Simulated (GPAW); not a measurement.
Crystal: LaTiO3.

```xyz
5
Lattice="3.9200 0.0000 0.0000 0.0000 3.9200 0.0000 0.0000 0.0000 3.9200" Properties=species:S:1:pos:R:3 pbc="T T T"
La    0.0000    0.0000    0.0000
Ti    1.9600    1.9600    1.9600
O     1.9600    0.0000    1.9600
O     0.0000    1.9600    1.9600
O     1.9600    1.9600    0.0000
```

Measurements of this composition are mostly on another form, of space group No. 62.

Base run:

```yaml
Program: GPAW 26.7.0
Functional: r2SCAN
Potentials_or_basis: GPAW PAW data sets (gpaw-data 1.2.1)
Cutoff: 800 eV
Basis: pw
k_mesh: 7 × 7 × 7
Occupations: fermi-dirac, width 0.05 eV
Spin: no spin polarisation
```

Its results: pressure 3.1 GPa.

Question: The run is repeated on the same cell with these changes: functional from r2SCAN to LDA; potentials or basis from GPAW PAW data sets (gpaw-data 1.2.1) to the program's PAW data sets (release 1.2.1) made for this functional. What comes out?

Answer: Pressure -6.6 GPa.

Caveats: one-centre terms of the f shell are cut off; an odd number of electrons without spin polarisation forces a metal; a magnetic or distorted state may lie lower; the PAW data sets were made with another functional, which shifts forces and pressure a little (some runs).

Not every run made on this cell is shown here.

Wall times with 5 atoms in the input: LDA band structure, 2.1 min on one thread of Intel Xeon 6975P-C (Granite Rapids); r2SCAN band structure, 7.9 min on one thread of Arm Neoverse V2. This isn't a like-for-like benchmark. The hosts were shared with other jobs, which can slow a run.
